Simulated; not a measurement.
Input of a run:

The input input.yaml:

```yaml
crystal:
  lattice:
    - [3.9012, 0.0, 0.0]
    - [0.0, 3.9012, 0.0]
    - [0.0, 0.0, 3.9012]
  atoms:
    - { symbol: Ta, position: [0.0, 0.0, 0.0] }
    - { symbol: F, position: [0.0, 0.0, 0.5] }
    - { symbol: F, position: [0.0, 0.5, 0.0] }
    - { symbol: F, position: [0.5, 0.0, 0.0] }
hamiltonian:
  xc: pbe
  pseudopotentials: { kind: paw }
kpoints:
  mp_grid: { grid: [7, 7, 7] }
scf:
  occupations: { method: fermi_dirac, width: 0.05 }
output:
  forces: true
  stress: true
  eigenvalues: true
```

Potentials or basis: built-in PAW.

Launch:

```bash
$ dft run input.yaml --threads 2 --pin off --max-ram 5120MiB --backend cpu --events-out ev --progress --plain --runs-dir out
```

(1) Estimate the pressure.

(2) What does it give for the band gap on the k mesh?

Results:

(1) 25.7 GPa.

(2) none (metal or under the smearing width).

Caveat: so large a pressure means that the cell lies far from this level's equilibrium, or that cutoff or potentials fall short; the pressure holds a Pulay correction of +0.6 GPa for the finite cutoff.

Run time: the PBE single point behind this (4 atoms in its input) needed 1 s on 2 threads of Arm Neoverse V1, with a peak memory of 0.31 GiB. The host was shared, so the time is rough. The program was a development build.
